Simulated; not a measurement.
## Al$_{2}$O$_{3}$: opening a crack plane

Al$_{2}$O$_{3}$, Pnnm, a = 4.593 Å, b = 9.573 Å, c = 2.975 Å. This isn't the usual stable structure of the compound. The program: LDA, PAW, 420 eV, Γ-centred 8×5×3 mesh on 10 atoms, Gaussian smearing 0.05 eV; no spin polarisation. One cut on (010) per cell of 10 atoms is opened rigidly by x, between planes of O and Al that stand 1.62 Å apart; y is the energy per area (13.661 Å², 1 eV/Å² = 16.02 J/m²).

```
x (Å) y (J/m²)
 0.00     0.000
 0.25     0.737
 0.50         ?
 0.75     3.512
 1.00     4.704
 1.50     6.157
 2.00     6.817
 3.00     7.266
 4.50     7.468
 6.00     7.553
```

**Question.** Fit the universal binding curve y = W[1 − (1 + x/l) e^(−x/l)] to the other rows, give the peak stress, and predict the missing value.

**Answer.** Least squares gives W = 7.45 J/m² and l = 0.472 Å. The stress dy/dx peaks at x = l with W/(e l) = 58.1 GPa, for rigid faces. At x = 0.50: x/l = 1.059, y = 2.131 J/m². The run gave 2.106 J/m², so the fit is 0.025 J/m² too high, within the rms miss on the fitted rows (0.057 J/m²).

Cost: 12 runs of about 3 core-minutes in all, on Intel Xeon Platinum 8488C (Sapphire Rapids) (shared hosts).